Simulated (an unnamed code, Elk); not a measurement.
Band structure of LiF

```
Li F
1.0
     0.00000    2.01400    2.01400
     2.01400    0.00000    2.01400
     2.01400    2.01400    0.00000
Li F
1 1
Direct
  0.00000 0.00000 0.00000
  0.50000 0.50000 0.50000
```

Atoms are numbered in the order listed.

The cell is COD entry 1010990, as deposited and not checked against the literature; nothing was relaxed.

Method: DFT, TB-mBJ exchange potential with LDA correlation, all-electron APW+lo, Dirac cores, scalar-relativistic bands in Elk 11.2.3 with local patches.

Sampling and basis: a Γ-centred 10×10×10 k mesh, Fermi–Dirac smearing of 0.0136 eV, R·Kmax = 8 on the mean sphere radius, lmax = 10, no spin polarisation; the unnamed code's LAPW agrees with Elk's plain run of this crystal within 0.15 eV in the gap (where the two part, Elk's levels and gaps are left out).

Points in fractions of the reciprocal vectors of this cell: Γ (0, 0, 0), X (0.5, 0, 0.5), U (0.625, 0.25, 0.625), K (0.375, 0.375, 0.75), L (0.5, 0.5, 0.5), W (0.5, 0.25, 0.75). The path joins them by straight lines in the order Γ–X–U–K–Γ–L–W–X; legs that retrace an earlier one aren't tabulated. Energies are in eV from the top of the valence band.

Task: Is there a gap, and where are the band edges?

Result: 12.70 eV, direct at Γ.

Task: List the levels between -14 and 8 eV at the symmetry points.

Result: 
Γ: 0.00 (×3)
X: -2.17, -0.75 (×2)
U: -1.80, -1.18, -0.56
K: -1.80, -1.18, -0.56
L: -1.95, -0.21 (×2)
W: -1.49 (×2), -0.65

Task: What is the character of the state at the top of the valence band on the path?

Result: F p 92 % inside the spheres, with 7 % between them (or in higher l).

Task: What is the character of the state at the bottom of the conduction band on the path?

Result: F s 18 %, Li s 12 % inside the spheres, with 70 % between them (or in higher l).

Wall times with 2 atoms in the input: unnamed code, 3.6 s, on one thread (processor not recorded). Time covers all that its run computed. The unnamed code was a development build.
